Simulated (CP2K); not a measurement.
# PbF2 (Fluorocronite) (Fm-3m) in CP2K: notebook

One crystal, PbF2 (Fluorocronite), is run at these levels: LDA; tasks: single point, equation of state.

Program: CP2K 2026.2. These are calculated values, not measurements. Logs are shortened: lines on timing, memory, paths and dates and some standing lists are left out, and cuts for length are marked.

## (1) The structure

It takes space group Fm-3m (No. 225, cubic). The conventional cell has a = 5.927 Å, b = 5.927 Å, c = 5.927 Å, α = 90.00°, β = 90.00°, γ = 90.00°. Pb (site symmetry m-3m) is surrounded by 8 F at 2.57 Å. F (site symmetry -43m) has 4 Pb at 2.57 Å as nearest neighbours.

## (2) Single point, LDA, 17.35 Å³/atom

Input file pbf2_eos.inp:

```
&GLOBAL
  PROJECT pbf2_eos
  RUN_TYPE ENERGY_FORCE
  PRINT_LEVEL LOW
&END GLOBAL
&FORCE_EVAL
  METHOD QS
  STRESS_TENSOR ANALYTICAL
  &DFT
    BASIS_SET_FILE_NAME BASIS_MOLOPT_UZH
    POTENTIAL_FILE_NAME GTH_POTENTIALS
    &MGRID
      CUTOFF 750
      REL_CUTOFF 60
      NGRIDS 5
    &END MGRID
    &QS
      METHOD GPW
      EPS_DEFAULT 1.0E-9
    &END QS
    &KPOINTS
      SCHEME MONKHORST-PACK 8 8 8
      GAMMA_CENTERED T
      SYMMETRY T
      SYMMETRY_BACKEND SPGLIB
    &END KPOINTS
    &SCF
      SCF_GUESS ATOMIC
      EPS_SCF 1.0E-6
      MAX_SCF 100
      ADDED_MOS 12
      CHOLESKY OFF
      EPS_EIGVAL 1.0E-7
      &DIAGONALIZATION ON
        ALGORITHM STANDARD
      &END DIAGONALIZATION
      &MIXING ON
        METHOD BROYDEN_MIXING
        ALPHA 0.4
        BETA 1.5
        NBUFFER 8
      &END MIXING
      &SMEAR ON
        METHOD FERMI_DIRAC
        ELECTRONIC_TEMPERATURE [K] 580.226
      &END SMEAR
    &END SCF
    &XC
      &XC_FUNCTIONAL
        &LDA_X
        &END LDA_X
        &LDA_C_PW
        &END LDA_C_PW
      &END XC_FUNCTIONAL
    &END XC
    &PRINT
      &KPOINTS ON
      &END KPOINTS
      &MULLIKEN ON
      &END MULLIKEN
      &MO ON
        ENERGIES T
        OCCUPATION_NUMBERS T
        &EACH
          QS_SCF 0
        &END EACH
        ADD_LAST NUMERIC
      &END MO
    &END PRINT
  &END DFT
  &SUBSYS
    &CELL
      A 4.1912481663 0.0000000000 0.0000000000
      B 2.0956240831 3.6297273855 0.0000000000
      C 2.0956240831 1.2099091285 3.4221397976
      PERIODIC XYZ
    &END CELL
    &COORD
      SCALED
      Pb  0.0000000000 0.0000000000 0.0000000000
      F   0.7500000000 0.7500000000 0.7500000000
      F   0.2500000000 0.2500000000 0.2500000000
    &END COORD
    &KIND Pb
      BASIS_SET TZVP-MOLOPT-PBE-GTH-q4
      POTENTIAL GTH-PADE-q4
    &END KIND
    &KIND F
      BASIS_SET TZVP-MOLOPT-PBE-GTH-q7
      POTENTIAL GTH-PADE-q7
    &END KIND
    &PRINT
      &ATOMIC_COORDINATES ON
      &END ATOMIC_COORDINATES
      &CELL ON
      &END CELL
    &END PRINT
  &END SUBSYS
  &PRINT
    &FORCES ON
    &END FORCES
    &STRESS_TENSOR ON
    &END STRESS_TENSOR
  &END PRINT
&END FORCE_EVAL
```

Potentials or basis: GTH_POTENTIALS Pb GTH-PADE-q4, F GTH-PADE-q7; TZVP-MOLOPT-PBE-GTH basis.

On the command line:

```sh
> OMP_NUM_THREADS=1 cp2k.psmp -i pbf2_eos.inp -o pbf2_eos.out
```

pbf2_eos.out:

```text

 CP2K| version string:                                       CP2K version 2026.2
 CP2K| Input file name                                              pbf2_eos.inp

 GLOBAL| Force Environment number                                              1
 GLOBAL| Basis set file name                                    BASIS_MOLOPT_UZH
 GLOBAL| Potential file name                                      GTH_POTENTIALS
 GLOBAL| MM Potential file name                                     MM_POTENTIAL
 GLOBAL| Coordinate file name                                      __STD_INPUT__
 GLOBAL| Method name                                                        CP2K
 GLOBAL| Project name                                                   pbf2_eos
 GLOBAL| Run type                                                   ENERGY_FORCE
 GLOBAL| FFT library                                                       FFTW3
[... 6 lines left out ...]
 GLOBAL| Total number of message passing processes                             1
 GLOBAL| Number of threads for this process                                    1
 GLOBAL| CPU model name                                                  UNKNOWN

 CELL| Volume [angstrom^3]:                                            52.061315
 CELL| Vector a [angstrom]:       4.191     0.000     0.000   |a| =     4.191248
 CELL| Vector b [angstrom]:       2.096     3.630     0.000   |b| =     4.191248
 CELL| Vector c [angstrom]:       2.096     1.210     3.422   |c| =     4.191248
 CELL| Angle (b,c), alpha [degree]:                                    60.000000
 CELL| Angle (a,c), beta  [degree]:                                    60.000000
 CELL| Angle (a,b), gamma [degree]:                                    60.000000
 CELL| Numerically orthorhombic:                                              NO
 CELL| Periodicity                                                           XYZ

 CELL_REF| Volume [angstrom^3]:                                        52.061315
 CELL_REF| Vector a [angstrom     4.191     0.000     0.000   |a| =     4.191248
 CELL_REF| Vector b [angstrom     2.096     3.630     0.000   |b| =     4.191248
 CELL_REF| Vector c [angstrom     2.096     1.210     3.422   |c| =     4.191248
 CELL_REF| Angle (b,c), alpha [degree]:                                60.000000
 CELL_REF| Angle (a,c), beta  [degree]:                                60.000000
 CELL_REF| Angle (a,b), gamma [degree]:                                60.000000
 CELL_REF| Numerically orthorhombic:                                          NO
 CELL_REF| Periodicity                                                       XYZ
[... 10 lines left out ...]

  Total number of            - Atomic kinds:                                   2
                             - Atoms:                                          3
                             - Shell sets:                                     3
                             - Shells:                                        21
                             - Primitive Cartesian functions:                 14
                             - Cartesian basis functions:                     54
                             - Spherical basis functions:                     51

  Maximum angular momentum of- Orbital basis functions:                        2
                             - Local part of the GTH pseudopotential:          2
                             - Non-local part of the GTH pseudopotential:      4

 MODULE QUICKSTEP: ATOMIC COORDINATES IN ANGSTROM

   Atom Kind Element         X             Y             Z       Z(eff)     Mass
      1    1 Pb   82      0.000000      0.000000      0.000000   4.0000 207.2000
      2    2 F     9      6.286872      3.629727      2.566605   7.0000  18.9984
      3    2 F     9      2.095624      1.209909      0.855535   7.0000  18.9984

 SCF PARAMETERS         Density guess:                                    ATOMIC
                        --------------------------------------------------------
                        max_scf:                                             100
[... 7 lines left out ...]
                        --------------------------------------------------------
                        level_shift [a.u.]:                             0.000000
                        added MOs                                        12    0
                        --------------------------------------------------------
                        Mixing method:                            BROYDEN_MIXING
                                                charge density mixing in g-space
                        --------------------------------------------------------
                        Smear method:                                FERMI_DIRAC
                        Electronic temperature [K]:                        580.2
                        Electronic temperature [a.u.]:                  1.84E-03
[... 31 lines left out ...]
 Number of occupied orbitals:                                                  9
 Number of molecular orbitals:                                                21

 Number of orbital functions:                                                 51
 Number of independent orbital functions:                                     51

 SCF WAVEFUNCTION OPTIMIZATION

  Step     Update method      Time    Convergence         Total energy    Change
  ------------------------------------------------------------------------------
     1 NoMix/Diag. 0.40E+00    1.0     0.61634030       -51.9815694676 -5.20E+01
     2 Broy./Diag. 0.40E+00    0.9     0.06178433       -49.8054405278  2.18E+00
     3 Broy./Diag. 0.40E+00    0.9     0.02882033       -51.7128170475 -1.91E+00
     4 Broy./Diag. 0.40E+00    0.9     0.06594292       -52.0851738081 -3.72E-01
     5 Broy./Diag. 0.40E+00    0.9     0.00983240       -52.0373586239  4.78E-02
     6 Broy./Diag. 0.40E+00    0.9     0.01475362       -52.2382426234 -2.01E-01
     7 Broy./Diag. 0.40E+00    0.9     0.00175433       -52.1358148355  1.02E-01
     8 Broy./Diag. 0.40E+00    0.9     0.00048668       -52.1718028424 -3.60E-02
     9 Broy./Diag. 0.40E+00    0.9     0.00016783       -52.1558209412  1.60E-02
    10 Broy./Diag. 0.40E+00    0.9     0.00023216       -52.1600757397 -4.25E-03
    11 Broy./Diag. 0.40E+00    0.9     0.00001485       -52.1591244894  9.51E-04
    12 Broy./Diag. 0.40E+00    0.9     0.00002283       -52.1593795853 -2.55E-04
    13 Broy./Diag. 0.40E+00    0.9     0.00002943       -52.1593060617  7.35E-05
    14 Broy./Diag. 0.40E+00    0.9     0.00000933       -52.1592950952  1.10E-05
    15 Broy./Diag. 0.40E+00    0.9     0.00000048       -52.1592972099 -2.11E-06

  *** SCF run converged in    15 steps ***

  Electronic density on regular grids:        -17.9999999620        0.0000000380
  Core density on regular grids:               17.9999999795       -0.0000000205
  Total charge density on r-space grids:        0.0000000175
  Total charge density g-space grids:           0.0000000175

  Overlap energy of the core charge distribution:               0.00000000000608
  Self energy of the core charge distribution:               -133.81813119237285
  Core Hamiltonian energy:                                     37.10552043822292
  Hartree energy:                                              54.67059559220051
  Exchange-correlation energy:                                -10.11728204798345
  Electronic entropic energy:                                  -0.00000000000000
  Fermi energy:                                                 0.07644847476877

  Total energy:                                               -52.15929720992678
  Total energy (extrapolated to T->0):                        -52.15929720992678

 MO| EIGENVALUES AND OCCUPATION NUMBERS FOR K POINT 1
 MO|
 MO|  Index      Eigenvalue [a.u.]        Eigenvalue [eV]             Occupation
 MO|      1              -0.733788             -19.967385               2.000000
 MO|      2              -0.723545             -19.688670               2.000000
 MO|      3              -0.202865              -5.520233               2.000000
 MO|      4              -0.093252              -2.537513               2.000000
 MO|      5              -0.081553              -2.219159               2.000000
 MO|      6              -0.081553              -2.219158               2.000000
[... 371 lines left out ...]
 MO|     20               0.963969              26.230942               0.000000
 MO|     21               1.008882              27.453065               0.000000
 MO| Sum:                                                              18.000000
 MO| E(Fermi):            0.076448 a.u.          2.080269 eV
 MO| Band gap:            0.194346 a.u.          5.288431 eV

 [... the levels of further k-points ...]

 !-----------------------------------------------------------------------------!
                     Mulliken Population Analysis

 #  Atom  Element  Kind  Atomic population                           Net charge
       1     Pb       1          2.619171                              1.380829
       2     F        2          7.690414                             -0.690414
       3     F        2          7.690415                             -0.690415
 # Total charge                             18.000000                 -0.000000

 !-----------------------------------------------------------------------------!

 ENERGY| Total FORCE_EVAL ( QS ) energy [hartree]            -52.159296542859927

 FORCES| Atomic forces [hartree/bohr]
 FORCES|   Atom     x               y               z               |f|
 FORCES|      1 -8.98328723E-12 -1.42122497E-09  9.47048267E-10   1.70788218E-09
 FORCES|      2 -4.46603328E-10 -3.10930923E-08 -2.95736714E-08   4.29136561E-08
 FORCES|      3  4.56163777E-10  3.25137666E-08  2.86311681E-08   4.33254763E-08
 FORCES| Sum     5.77161181E-13 -5.50610677E-13  4.54501996E-12
 FORCES| Total atomic force                                       4.61448736E-12

 STRESS| Analytical stress tensor [bar]
 STRESS|                        x                   y                   z
 STRESS|      x       -4.89950294993E+04   2.61949775062E-03   2.12259888903E-03
 STRESS|      y        2.61949775062E-03  -4.89953018791E+04   7.68228871854E-02
 STRESS|      z        2.12259888903E-03   7.68228871854E-02  -4.89954650856E+04
 STRESS| 1/3 Trace                                            -4.89952654880E+04
 STRESS| Determinant                                          -1.17614900602E+14

 STRESS| Eigenvectors and eigenvalues of the analytical stress tensor [bar]
 STRESS|                        1                   2                   3
 STRESS| Eigenvalues  -4.89954955597E+04  -4.89952714499E+04  -4.89950294544E+04
 STRESS|      x          -0.002161364820     -0.013296988765      0.999909255179
 STRESS|      y          -0.368676255766      0.929485934426      0.011563569472
 STRESS|      z           0.929555349044      0.368617807213      0.006911242230
```

Run time: 16 s. Hardware: 1 thread of Arm Neoverse V2, shared host; peak memory 0.39 GiB.

Results:

```yaml
Free_energy: -1419.3266 eV
Pressure: -4.9 GPa
Band_gap_on_the_k_mesh: 4.17 eV, indirect (least direct gap 4.36 eV)
Mulliken_charges: Pb +1.38; F -0.69 e
```

Caveat: Mulliken charges move with the basis; spin-orbit coupling is left out, which as a rule narrows the gap of such compounds by several tenths of an eV; the basis of atomic orbitals isn't converged, which shifts pressures, moduli and gaps.

## (3) Single point, LDA, 17.01 Å³/atom (volume scaled by 0.98)

Edit pbf2_eos.inp of step 2 so:

```diff
@@ -11,2 +11,3 @@
     POTENTIAL_FILE_NAME GTH_POTENTIALS
+    WFN_RESTART_FILE_NAME previous-RESTART.kp
     &MGRID
@@ -27,3 +28,3 @@
     &SCF
-      SCF_GUESS ATOMIC
+      SCF_GUESS RESTART
       EPS_SCF 1.0E-6
@@ -72,5 +73,5 @@
     &CELL
-      A 4.1912481663 0.0000000000 0.0000000000
-      B 2.0956240831 3.6297273855 0.0000000000
-      C 2.0956240831 1.2099091285 3.4221397976
+      A 4.1631181364 0.0000000000 0.0000000000
+      B 2.0815590682 3.6053660650 0.0000000000
+      C 2.0815590682 1.2017886883 3.3991717244
       PERIODIC XYZ
```

Potentials or basis: GTH_POTENTIALS Pb GTH-PADE-q4, F GTH-PADE-q7; TZVP-MOLOPT-PBE-GTH basis.

On the command line:

```sh
> OMP_NUM_THREADS=1 cp2k.psmp -i pbf2_eos.inp -o pbf2_eos.out
```

Wall time 13 s (1 thread of Arm Neoverse V2, shared host); peak memory 0.39 GiB.

The run converged. Its results:

| Property | Result |
| --- | --- |
| Free energy | -1419.3544 eV |
| Pressure | -3.6 GPa |
| Band gap on the k mesh | 4.17 eV, indirect (least direct gap 4.36 eV) |
| Mulliken charges | Pb +1.38; F -0.69 e |

Caveat: Mulliken charges move with the basis; spin-orbit coupling is left out, which as a rule narrows the gap of such compounds by several tenths of an eV; the basis of atomic orbitals isn't converged, which shifts pressures, moduli and gaps.

## (4) Single point, LDA, 17.70 Å³/atom (volume scaled by 1.02)

Edit pbf2_eos.inp of step 3 so:

```diff
@@ -73,5 +73,5 @@
     &CELL
-      A 4.1631181364 0.0000000000 0.0000000000
-      B 2.0815590682 3.6053660650 0.0000000000
-      C 2.0815590682 1.2017886883 3.3991717244
+      A 4.2190055856 0.0000000000 0.0000000000
+      B 2.1095027927 3.6537660158 0.0000000000
+      C 2.1095027927 1.2179220053 3.4448036356
       PERIODIC XYZ
```

On the command line:

```sh
> OMP_NUM_THREADS=1 cp2k.psmp -i pbf2_eos.inp -o pbf2_eos.out
```

Wall time 13 s (1 thread of Arm Neoverse V2, shared host); peak memory 0.39 GiB.

Results (log left out):

- Free energy: -1419.2910 eV
- Pressure: -6.0 GPa
- Band gap on the k mesh: 4.17 eV, indirect (least direct gap 4.35 eV)
- Mulliken charges: Pb +1.38; F -0.69 e

Caveat: Mulliken charges move with the basis; spin-orbit coupling is left out, which as a rule narrows the gap of such compounds by several tenths of an eV; the basis of atomic orbitals isn't converged, which shifts pressures, moduli and gaps.

## (5) Single point, LDA, 16.66 Å³/atom (volume scaled by 0.96)

Edit pbf2_eos.inp of step 4 so:

```diff
@@ -73,5 +73,5 @@
     &CELL
-      A 4.2190055856 0.0000000000 0.0000000000
-      B 2.1095027927 3.6537660158 0.0000000000
-      C 2.1095027927 1.2179220053 3.4448036356
+      A 4.1346027337 0.0000000000 0.0000000000
+      B 2.0673013668 3.5806710019 0.0000000000
+      C 2.0673013668 1.1935570006 3.3758889956
       PERIODIC XYZ
```

On the command line:

```sh
> OMP_NUM_THREADS=1 cp2k.psmp -i pbf2_eos.inp -o pbf2_eos.out
```

Wall time 13 s (1 thread of Arm Neoverse V2, shared host); peak memory 0.39 GiB.

Results (log left out):

| Quantity | Value |
| --- | --- |
| Free energy | -1419.3732 eV |
| Pressure | -2.1 GPa |
| Band gap on the k mesh | 4.16 eV, indirect (least direct gap 4.36 eV) |
| Mulliken charges | Pb +1.38; F -0.69 e |

Caveat: Mulliken charges move with the basis; spin-orbit coupling is left out, which as a rule narrows the gap of such compounds by several tenths of an eV; the basis of atomic orbitals isn't converged, which shifts pressures, moduli and gaps.

## (6) Single point, LDA, 18.05 Å³/atom (volume scaled by 1.04)

Edit pbf2_eos.inp of step 5 so:

```diff
@@ -73,5 +73,5 @@
     &CELL
-      A 4.1346027337 0.0000000000 0.0000000000
-      B 2.0673013668 3.5806710019 0.0000000000
-      C 2.0673013668 1.1935570006 3.3758889956
+      A 4.2464024934 0.0000000000 0.0000000000
+      B 2.1232012467 3.6774924339 0.0000000000
+      C 2.1232012467 1.2258308113 3.4671731171
       PERIODIC XYZ
```

Potentials or basis: GTH_POTENTIALS Pb GTH-PADE-q4, F GTH-PADE-q7; TZVP-MOLOPT-PBE-GTH basis.

On the command line:

```sh
> OMP_NUM_THREADS=1 cp2k.psmp -i pbf2_eos.inp -o pbf2_eos.out
```

It took 13 s on 1 thread of Arm Neoverse V2, shared host; peak memory 0.39 GiB.

Results (log left out):

```
Free energy            : -1419.2484 eV
Pressure               : -7.1 GPa
Band gap on the k mesh : 4.16 eV, indirect (least direct gap 4.35 eV)
Mulliken charges       : Pb +1.38; F -0.69 e
```

Caveat: Mulliken charges move with the basis; spin-orbit coupling is left out, which as a rule narrows the gap of such compounds by several tenths of an eV; the basis of atomic orbitals isn't converged, which shifts pressures, moduli and gaps.

## (7) Single point, LDA, 16.31 Å³/atom (volume scaled by 0.94)

Edit pbf2_eos.inp of step 6 so:

```diff
@@ -73,5 +73,5 @@
     &CELL
-      A 4.2464024934 0.0000000000 0.0000000000
-      B 2.1232012467 3.6774924339 0.0000000000
-      C 2.1232012467 1.2258308113 3.4671731171
+      A 4.1056884819 0.0000000000 0.0000000000
+      B 2.0528442409 3.5556305253 0.0000000000
+      C 2.0528442409 1.1852101751 3.3522806078
       PERIODIC XYZ
```

On the command line:

```sh
> OMP_NUM_THREADS=1 cp2k.psmp -i pbf2_eos.inp -o pbf2_eos.out
```

It took 13 s on 1 thread of Arm Neoverse V2, shared host; peak memory 0.39 GiB.

Results (log left out):

| Property | Result |
| --- | --- |
| Free energy | -1419.3819 eV |
| Pressure | -0.5 GPa |
| Band gap on the k mesh | 4.15 eV, indirect (least direct gap 4.36 eV) |
| Mulliken charges | Pb +1.38; F -0.69 e |

Caveat: Mulliken charges move with the basis; spin-orbit coupling is left out, which as a rule narrows the gap of such compounds by several tenths of an eV; the basis of atomic orbitals isn't converged, which shifts pressures, moduli and gaps.

## (8) Single point, LDA, 18.39 Å³/atom (volume scaled by 1.06)

Edit pbf2_eos.inp of step 7 so:

```diff
@@ -73,5 +73,5 @@
     &CELL
-      A 4.1056884819 0.0000000000 0.0000000000
-      B 2.0528442409 3.5556305253 0.0000000000
-      C 2.0528442409 1.1852101751 3.3522806078
+      A 4.2734503723 0.0000000000 0.0000000000
+      B 2.1367251861 3.7009165842 0.0000000000
+      C 2.1367251861 1.2336388614 3.4892576178
       PERIODIC XYZ
```

On the command line:

```sh
> OMP_NUM_THREADS=1 cp2k.psmp -i pbf2_eos.inp -o pbf2_eos.out
```

Wall time 12 s (1 thread of Arm Neoverse V2, shared host); peak memory 0.39 GiB.

It converged, with:

```
Free energy            : -1419.1996 eV
Pressure               : -7.9 GPa
Band gap on the k mesh : 4.15 eV, indirect (least direct gap 4.34 eV)
Mulliken charges       : Pb +1.38; F -0.69 e
```

Caveat: Mulliken charges move with the basis; spin-orbit coupling is left out, which as a rule narrows the gap of such compounds by several tenths of an eV; the basis of atomic orbitals isn't converged, which shifts pressures, moduli and gaps.

## (9) Equation of state, LDA

Potentials or basis: GTH_POTENTIALS Pb GTH-PADE-q4, F GTH-PADE-q7; TZVP-MOLOPT-PBE-GTH basis.

No new run: the results of the series are fitted here.

What came out:

* Equilibrium volume: 16.21 Å³/atom (rough: see the caveat)
* Bulk modulus: 85 GPa (rough)

Energy against volume, from the lowest point:
| volume (Å³/atom) | energy (meV/atom) |
| --- | --- |
| 16.313 | 0.00 |
| 16.660 | 2.91 |
| 17.007 | 9.17 |
| 17.354 | 18.42 |
| 17.701 | 30.29 |
| 18.048 | 44.50 |
| 18.395 | 60.76 |

Caveat: the minimum lies near or beyond the end of the volumes run; the basis of atomic orbitals isn't converged, which shifts pressures, moduli and gaps. The run has no spin-orbit coupling, so splittings on Pb are missing.
